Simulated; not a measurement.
Input and command of a calculation (plane waves; scalar-relativistic PAW potentials unless the input names others):

```yaml
crystal:
  lattice:
    - [0.0, 3.67767105, 3.67767105]
    - [3.67767105, 0.0, 3.67767105]
    - [3.67767105, 3.67767105, 0.0]
  atoms:
    - { symbol: Cu, position: [0.0, 0.0, 0.0] }
    - { symbol: H, position: [0.5, 0.5, 0.5] }
basis:
  ecutwfc: 420
kpoints:
  mp_grid: { grid: [14, 14, 14] }
hamiltonian:
  xc: pbe
scf:
  occupations: { method: gaussian, width: 0.01 }
  max_iter: 60
output:
  forces: true
  eigenvalues: true
  stress: true
```

```bash
dft run input.yaml --threads 2 --pin off --max-ram 5120MiB --backend cpu --events-out ev --progress --plain --runs-dir out
```

Abridged log:
```
Basis set: ecut = 420 eV, 1917 PW (Γ), exchange–correlation on 72×72×72 points (8 copies of the dense FFT grid, shifted against one another)
Bands: 14, of which v1, the nominal top of the filled ones, is band 10 counted from 1 (9 counted from 0)
Symmetry: 48 space group operations
k-points: 104 of 2744
SCF iter   1: F=—  HF=-6635.495298 eV  |F-HF|=—  |Δ(HF+E_count)|=         —  Δρ=4.57e-3  dr2=3.16e-2  ethr=1.77e-3  ⟨swp⟩=5.1  Hψ=8206  notcnv=0
SCF iter   2: F=—  HF=-6635.502623 eV  |F-HF|=—  |Δ(HF+E_count)|=   7.32e-3  Δρ=6.31e-3  dr2=7.46e-2  ethr=1.58e-4  ⟨swp⟩=2.6  Hψ=3051  notcnv=0
SCF iter   3: F=—  HF=-6635.494810 eV  |F-HF|=—  |Δ(HF+E_count)|=   7.81e-3  Δρ=1.45e-3  dr2=5.17e-3  ethr=1.58e-4  ⟨swp⟩=2.1  Hψ=1943  notcnv=0
SCF iter   4: F=—  HF=-6635.494752 eV  |F-HF|=—  |Δ(HF+E_count)|=   5.81e-5  Δρ=1.59e-3  dr2=1.35e-3  ethr=2.58e-5  ⟨swp⟩=2.0  Hψ=2826  notcnv=0
SCF iter   5: F=—  HF=-6635.494806 eV  |F-HF|=—  |Δ(HF+E_count)|=   5.47e-5  Δρ=2.42e-4  dr2=4.68e-5  ethr=6.77e-6  ⟨swp⟩=2.0  Hψ=2864  notcnv=0
SCF iter   6: F=—  HF=-6635.494817 eV  |F-HF|=—  |Δ(HF+E_count)|=   1.05e-5  Δρ=4.63e-5  dr2=4.02e-6  ethr=2.34e-7  ⟨swp⟩=2.0  Hψ=2332  notcnv=0
SCF iter   7: F=-6635.494818 eV  HF=-6635.494818 eV  |F-HF|=1.65e-8  |Δ(HF+E_count)|=   6.45e-7  Δρ=6.30e-6  dr2=8.39e-8  ethr=5.00e-10  ⟨swp⟩=3.3  Hψ=5313  notcnv=0
SCF 1 converged in 7 iterations: F = -6635.494818 eV  dr2 = 8.39e-8
SCF converged after 7 iterations
Free energy (F): -6635.494818 eV
Harris-Foulkes:  -6635.494818 eV  (|F-HF|=1.65e-8)
Internal energy: -6635.494818 eV  (E = F + TS)
E sigma→0 (E₀):  -6635.494818 eV
Fermi energy:    -2.252852 eV
--- Forces (eV/Å), atoms counted from 1 ---
  atom   1  Cu     0.00000000     0.00000000     0.00000000
  atom   2  H      0.00000000     0.00000000     0.00000000
--- Stress (GPa, compression-positive) ---
       -3.048148       0.000000       0.000000
        0.000000      -3.048148       0.000000
        0.000000       0.000000      -3.048148
  P = ⅓ Tr σ = -3.0481 GPa (-30.481 kbar)
```

Q: The run was meant for a cell not far from equilibrium. What is wrong with this input?

A: The fault is a lattice typed in bohr (lattice vectors times 1.890). Setting it back cures it. The run converged all the same, with an energy at zero smearing 2.5 eV/atom above the reference's, pressure -3.05 GPa, largest force 0.000 eV/Å, gap on the mesh 0.14 eV, so convergence alone doesn't show that an input is right. A reference run of the cell with lattice vectors 0.0000 1.9461 1.9461; 1.9461 0.0000 1.9461; 1.9461 1.9461 0.0000 Å and the atoms in their places converged, and the end of its own relaxation has pressure 0.00 GPa, largest force 0.000 eV/Å, gap on the mesh 0.03 eV.

Time: 3.4 s on 2 threads of Arm Neoverse V2, with other jobs on the host, peak memory 0.41 GiB.